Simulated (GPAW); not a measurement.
The system is TlS.

```xyz
2
Lattice="3.5956 0.0000 0.0000 0.0000 3.5956 0.0000 0.0000 0.0000 3.5956" Properties=species:S:1:pos:R:3 pbc="T T T"
Tl    1.7978    1.7978    1.7978
S     0.0000    0.0000    0.0000
```

The cell comes from a database or a generator and needn't be the stable form of this composition.

| Quantity | Value |
| --- | --- |
| Program | GPAW 26.7.0 |
| Task | single point |
| Functional | PBE |
| Potentials or basis | GPAW PAW data sets (gpaw-data 1.2.1) |
| Cutoff | 600 eV |
| Basis | pw |
| k mesh | 7 × 7 × 7 |
| Occupations | fermi-dirac, width 0.05 eV |
| Spin | no spin polarisation |

On this cell: pressure -0.1 GPa; largest force zero by symmetry; band gap on the k mesh none (metal or under the smearing width).

The same run follows on a disturbed copy (atoms moved at random, drawn with an rms of 0.05 Å):

```
Tl S
1.0
     3.59564    0.00000    0.00000
     0.00000    3.59564    0.00000
     0.00000    0.00000    3.59564
Tl S
1 1
Cartesian
  1.7429 1.7947 1.8476
  0.0049 -0.0031 0.0033
```

**Question.** What does the disturbed cell give?

**Answer.** The energy (extrapolated to zero smearing) moves by -0.1 meV/atom; pressure 0.0 GPa; largest force 0.005 eV/Å; band gap on the k mesh none (metal or under the smearing width).

Forces on the atoms (eV/Å):
```
Tl  -0.004  0.000  0.003
S    0.004  0.000 -0.003
```

Of two timed runs behind this (PBE single point; inputs of 2 atoms), the shorter needed 11 s of wall time and the longer 80 s, on one thread of Arm Neoverse V1. The hosts were shared with other jobs.
